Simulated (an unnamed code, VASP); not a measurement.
Li: VASP beside the unnamed code

INCAR

```
SYSTEM = Li
PREC = Accurate ; ENCUT = 520
EDIFF = 1E-8 ; ISMEAR = -1
SIGMA = 0.08 ; LREAL = .FALSE.
LASPH = .TRUE. ; NELM = 80
ALGO = Normal ; ISIF = 2
LWAVE = .FALSE. ; LCHARG = .FALSE.
GGA = PS ; LEFG = .TRUE.
NBANDS = 8
```

Contents of KPOINTS:

```
regular mesh
0
G
  15 15 15
  0 0 0
```

File POSCAR:

```
Li
1.0
   -1.7615897417      1.7615897417      1.7615897417
    1.7615897417     -1.7615897417      1.7615897417
    1.7615897417      1.7615897417     -1.7615897417
Li
1
Direct
    0.0000000000      0.0000000000      0.0000000000
```

Input for the unnamed code:

```yaml
crystal:
  lattice:
    - [-1.7615897417, 1.7615897417, 1.7615897417]
    - [1.7615897417, -1.7615897417, 1.7615897417]
    - [1.7615897417, 1.7615897417, -1.7615897417]
  atoms:
    - { symbol: Li, position: [0.0, 0.0, 0.0] }
kpoints:
  mp_grid: { grid: [15, 15, 15] }
scf:
  occupations: { method: fermi_dirac, width: 0.08 }
hamiltonian:
  xc: pbesol
  pseudopotentials: { kind: paw }
output:
  forces: true
  stress: true
  eigenvalues: true
  efg: { contact_densities: true }
  write_density: true
  write_potential: true
  elf: true
  volumetric_format: npy
```

Change from the starting cell: volume scaled by 1.02, PAW files.

Alike in both runs: task electric field gradients; functional PBEsol; k mesh 15 × 15 × 15; occupations fermi-dirac, width 0.08 eV; no spin polarisation.

```csv
,VASP,unnamed code
version,VASP 6.6.1,unnamed code
potentials or method,"VASP PAW PBE potentials, release 64 (Li_sv)","PAW with the unnamed code's default frozen-core files, scalar-relativistic"
plane-wave cutoff (eV),520,420
valence electrons in the cell,3,3
```

|  | VASP | unnamed code | unnamed code less VASP |
| --- | --- | --- | --- |
| Vzz of the field gradient on the site that differs most (V/Å²) | 0.0 | 0.0 | -0.01 |

With one functional, cell and mesh, what is left measures potentials, basis and numerics.

How long it took:

|  | VASP | unnamed code |
| --- | --- | --- |
| wall time | not given | 1.6 s |
| run on | 1 core | 1 thread |
| processor | AMD EPYC 9R45 (Zen 5) | Arm Neoverse V2 |
| launch command | `mpirun -np 1 vasp_std > vasp.out` | `dft run input.yaml --threads 1 --pin off --max-ram 3072MiB --backend cpu --events-out ev --progress --plain --runs-dir out` |

Each run was timed once on a host shared with other jobs, which can slow it. A time includes anything else that the run computed. The unnamed code was a development build. These times show the scale of the cost.
